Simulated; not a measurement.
## LaIr3B2

Method: PBE with spin–orbit coupling; two-component spinors; PAW, 420 eV, Γ-centred 6×6×10 mesh, 0.05 eV Gaussian smearing. The datasets are the program's generated set soft_2.

```
La B Ir
1.0
     5.54050    0.00000    0.00000
    -2.77025    4.79822    0.00000
     0.00000    0.00000    3.17801
La B Ir
1 2 3
Direct
  0.00000 0.00000 0.00000
  0.33333 0.66667 0.00000
  0.66667 0.33333 0.00000
  0.50000 0.00000 0.50000
  0.50000 0.50000 0.50000
  0.00000 0.50000 0.50000
```

The chain of runs began from a cell as deposited in COD, expanded in volume.

The cell has space group P6/mmm (read at 0.01 Å). In it the stress is 0.03, 0.03, 0.03, 0.00, 0.00, 0.00 GPa and the largest force component 0.000 eV/Å. Each change below starts from this cell, without further relaxation. Stress is in GPa, positive in compression, in the order xx, yy, zz, yz, xz, xy; energies are counted from the cell above and are free energies with the smearing's entropy, which match forces and stress in a metal.

Question: What happens when atom 2 (B) is moved by 0.12 Å along y?

Answer: The energy changes by 44.7 meV per cell, and the force on it along the shift is -0.778 eV/Å (−F/u = 6.48 eV/Å²). Stress: -0.04, 0.62, 0.52, 0.00, 0.00, 0.00.
```
atom  Fx (eV/Å)      Fy     Fz
 La1      0.000   0.061  0.000
  B2      0.000  -0.778  0.000
  B3      0.000   0.468  0.000
 Ir4      0.000   0.201  0.000
 Ir5     -0.070   0.024  0.000
 Ir6      0.070   0.024  0.000
```
In a harmonic crystal the energy would rise by −½F·u = ½ × 6.48 × 0.12² eV = 46.7 meV, close to the run's value; the rest is anharmonic or numerical.

Question: What stress follows from an engineering strain of -1 % in xx, atoms carried along?

Answer: 4.49, 1.26, 1.86, 0.00, 0.00, 0.00 GPa; the energy changes by 11.7 meV per cell.
The change of the stress over the strain gives a clamped-atom stiffness of about 445 GPa for this component, a secant value that lies under the elastic constant in tension and over it in compression, by several per cent for each per cent of strain.
In a harmonic crystal the energy would rise by V(½Cε² − σ₀ε), with σ₀ the stress of the unstrained cell, = 11.9 meV, which matches.

Cost: 3 timed runs behind this (inputs of 6 atoms) took 37 s to 2.7 min of wall time each, on 4 threads of Arm Neoverse V2. Launch command: `dft run input.yaml --threads 4 --pin off --max-ram 8192MiB --backend cpu --events-out ev --progress --plain --runs-dir out`. The hosts were shared with other jobs. The program was a development build.
